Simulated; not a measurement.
**AlGa₃N₄: equilibrium cell**

Method: plane-wave DFT with PAW (420 eV, 500 eV for r²SCAN). Each run relaxes cell and atoms to zero pressure from this start:

```yaml
crystal:
  lattice:
    - [4.47169, 0.00000, 0.00000]
    - [0.00000, 4.47169, 0.00000]
    - [0.00000, 0.00000, 4.47169]
  atoms:
    - { symbol: Al, position: [0.00000, 0.00000, 0.00000] }
    - { symbol: Ga, position: [0.50000, 0.50000, 0.00000] }
    - { symbol: Ga, position: [0.50000, 0.00000, 0.50000] }
    - { symbol: Ga, position: [0.00000, 0.50000, 0.50000] }
    - { symbol: N, position: [0.75571, 0.75571, 0.24429] }
    - { symbol: N, position: [0.75571, 0.24429, 0.75571] }
    - { symbol: N, position: [0.24429, 0.75571, 0.75571] }
    - { symbol: N, position: [0.24429, 0.24429, 0.24429] }
```

The Γ-centred k-mesh is 6×6×6 and the occupation rule is Gaussian smearing, 0.02 eV. The spin treatment is unpolarised.

Lengths are those of the conventional cell, space group P-43m.

Question: Order by relaxed volume, smallest first.
A. PBE, D4
B. PBE, D3(BJ)
C. r2SCAN, none
D. r2SCAN, rVV10
E. PBE, none
F. PBE, D3(BJ)+ATM

Answer: D (11.07 Å³/atom), C (11.13 Å³/atom), A (11.15 Å³/atom), B (11.24 Å³/atom), F (11.28 Å³/atom), E (11.48 Å³/atom).

```csv
dispersion correction,a (Å),volume (Å³/atom),gap on mesh (eV)
"PBE, none",4.511,11.48,2.15
"PBE, D3(BJ)",4.481,11.24,2.29
"PBE, D3(BJ)+ATM",4.485,11.28,2.27
"PBE, D4",4.468,11.15,2.34
"r2SCAN, none",4.465,11.13,2.82
"r2SCAN, rVV10",4.457,11.07,2.82
```

Cost: 6 runs of about 5.9 core-minutes in all, on Intel Xeon Processor @ 2.70GHz (shared hosts).